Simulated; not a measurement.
## GeP3 (R-3m)

Method: DFT PBE, scalar-relativistic, plane waves, PAW.

Cutoff 420 eV; k points 6×6×6 on the computed 8-atom cell (Γ-centred); Gaussian smearing, width 0.10 eV; no spin polarisation.

The structure is relaxed at this level of theory with its symmetry kept, and needn't be the ground state of this composition.

```cif
data_structure
_symmetry_space_group_name_H-M 'R-3m:H'
_symmetry_Int_Tables_number 166
_cell_length_a 7.0942
_cell_length_b 7.0942
_cell_length_c 10.1373
_cell_angle_alpha 90.000
_cell_angle_beta 90.000
_cell_angle_gamma 120.000
_cell_volume 441.83
loop_
_atom_site_label
_atom_site_type_symbol
_atom_site_symmetry_multiplicity
_atom_site_Wyckoff_symbol
_atom_site_fract_x
_atom_site_fract_y
_atom_site_fract_z
_atom_site_occupancy
Ge1 Ge 6 c 0.33333 0.66667 0.92832 1
P1 P 18 h 0.50755 0.49245 0.28006 1
```

```json
{
 "Space group": "R-3m (No. 166)",
 "Volume per atom": "18.41 Å³",
 "Formation energy from the elements' standard states (uncorrected)": "-0.009 eV/atom",
 "Kohn–Sham band gap": "none (metal)",
 "Density of states at the Fermi level": "1.7 states/eV per cell",
 "Orbital (Löwdin) character within 0.5 eV of the Fermi level": "P 3p 52 %, Ge 4p 22 %, Ge 4s 13 %, P 3s 10 %",
 "Bader charge by site (e)": "Ge (2 in the cell) 0.56, P (6 in the cell) -0.19"
}
```

It was relaxed from a cell as deposited in COD. Löwdin shares on free-atom orbitals overweight diffuse shells.

Wall times with 8 atoms in the input, where recorded: PBE cell relaxation, 66 s; PBE single point, 1.8 min. They ran on one thread of Intel Xeon Platinum 8488C (Sapphire Rapids). Launch command: `dft run input.yaml --threads 1 --pin off --max-ram 2560MiB --backend cpu --events-out ev --progress --plain --runs-dir out`. The times give a sense of scale, and aren't a controlled comparison. The hosts were shared with other jobs. The program was a development build.
